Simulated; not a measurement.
Input and command of a calculation (plane waves; scalar-relativistic PAW potentials unless the input names others):

```yaml
crystal:
  lattice:
    - [2.9342680618, 0.0, 0.0]
    - [-1.4671340309, 2.541150683, 0.0]
    - [0.3833040629, 0.0, 9.5826015726]
  atoms:
    - { symbol: Ag, position: [0.0, 0.0, 0.0] }
    - { symbol: Ag, position: [0.0, 0.0, 0.5] }
    - { symbol: Ag, position: [0.331275097, 0.662550194, 0.25] }
    - { symbol: Ag, position: [0.668724903, 0.337449806, 0.75] }
basis:
  ecutwfc: 420
kpoints:
  mp_grid: { grid: [24, 24, 6] }
hamiltonian:
  xc: pbe
  pseudopotentials: { kind: nc }
scf:
  occupations: { method: gaussian, width: 0.1 }
  max_iter: 50
output:
  forces: true
  eigenvalues: true
  stress: true
magnetization:
  spin_polarized: true
  spin_orbit: true
```

```bash
dft run input.yaml --threads 1 --pin off --max-ram 2560MiB --backend cpu --events-out ev --progress --plain --runs-dir out
```

Problem. Will this input run?

Solution. The program refuses it, because of spin-orbit coupling on scalar files and without noncollinear: true (magnetization: not typed → {"spin_polarized": true, "spin_orbit": true}; hamiltonian.pseudopotentials: not typed → {"kind": "nc"}). Without those keys it is accepted.

Abridged log:
```
Error: 2 input errors — fix all and re-run
  1. inconsistent input (magnetization.spin_orbit, magnetization.noncollinear): true requires noncollinear: true — spin–orbit coupling acts on 2-spinor wavefunctions; set both flags
  2. inconsistent input (magnetization.spin_orbit, hamiltonian.pseudopotentials.kind): true requires a fully-relativistic hamiltonian.pseudopotentials.kind (nc_fr or paw_fr), or kind: all_electron without datasets and paw, which then solves Dirac's equation on LAPW. paw_fr resolves this project's PAW files (source: dft) by j as it reads them
```